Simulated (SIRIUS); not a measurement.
Mg2Ge under changes of volume

One of the cells (22.053 Å³/atom); the others are scaled copies at fixed shape and fractional positions:

```
CELL_PARAMETERS angstrom
0.00000 3.21012 3.21012
3.21012 0.00000 3.21012
3.21012 3.21012 0.00000
ATOMIC_POSITIONS crystal
Ge 0.00000 0.00000 0.00000
Mg 0.75000 0.75000 0.75000
Mg 0.25000 0.25000 0.25000
```

```yaml
Program: SIRIUS 7.12.0
Functional: PBE
Potentials_or_basis: all-electron FP-LAPW
Cutoff: 167 eV
Basis: apw+lo standard
k_mesh: 7 × 7 × 7
Occupations: fermi-dirac, width 0.05 eV
Spin: no spin polarisation
```

| volume (Å³/atom) | energy over the lowest point (meV/atom) | gap on the mesh (eV) |
| --- | --- | --- |
| 20.324 | 24.07 | 0.23 |
| 20.756 | 12.95 | 0.25 |
| 21.188 | ? | ? |
| 22.053 | 0.00 | 0.30 |
| 22.486 | 1.24 | 0.31 |
| 22.918 | 5.08 | 0.33 |

Q: What does the run at 21.188 Å³/atom give?

A: Energy over the lowest point 5.64 meV/atom; gap on the mesh 0.27 eV.

Worked out: A Birch-Murnaghan fit of order 3 (a polynomial in V^(-2/3)) to the other rows has its minimum at 22.04 Å³/atom with B0 = V·E''(V) = 50 GPa and B' = 4.2. It gives 5.48 meV/atom at 21.188 Å³/atom, against the run's 5.64. A straight line through the other rows of the gap, of slope 0.812 eV per unit of ln V, gives 0.27 eV, against the run's 0.27.

Energies are extrapolated to zero smearing.

Caveats: an odd mesh through Γ misses points on the zone boundary, where band edges often lie. Spin-orbit coupling on Ge is left out.

Timing: 6 timed runs behind this (PBE equation of state; inputs of 3 atoms) needed 67 to 73 s of wall time each (median 72 s), on one thread of Arm Neoverse V1. The hosts were shared with other jobs.
